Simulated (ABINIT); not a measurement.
Al2O3:

```
CELL_PARAMETERS angstrom
1.50084 0.86651 5.76671
-1.50084 0.86651 5.76671
0.00000 -1.73302 5.76671
ATOMIC_POSITIONS crystal
Al 0.30674 0.30674 0.30674
Al 0.80706 0.80706 0.80706
O 0.19349 0.19349 0.19349
O 0.41788 0.41788 0.41788
O 0.97183 0.97183 0.97183
```

Measurements of this composition are mostly on another form, of space group No. 167.

Base run:

| Property | Result |
| --- | --- |
| Program | ABINIT 10.8.3 (patched build) |
| Functional | PBEsol |
| Potentials or basis | JTH PAW PBE v2.0 |
| Cutoff | 626 eV |
| k mesh | 10 × 10 × 10 |
| Occupations | fermi-dirac, width 0.05 eV |
| Spin | no spin polarisation |

Its results: band gap on the k mesh 4.16 eV, direct; pressure 3.7 GPa; largest force 0.074 eV/Å.

**Question.** The run is repeated on the same cell with these changes: functional from PBEsol to PBE. What comes out?

**Answer.** Band gap on the k mesh 4.29 eV, direct; pressure 7.9 GPa; largest force 0.078 eV/Å.

PBE binds less tightly than PBEsol, so the same cell stands under more pressure.

Caveats: the atomic spheres overlap; the PAW data sets were made with another functional, which shifts forces and pressure a little (some runs).

Wall time of the runs with 5 atoms in the input: PBEsol band structure, 3.1 min; PBE band structure, 3.2 min. They ran on one thread of AMD EPYC 9R45 (Zen 5). Launch command: `abinit run.abi > log 2>&1`. Each time covers all that its run computed. The hosts were shared with other jobs.
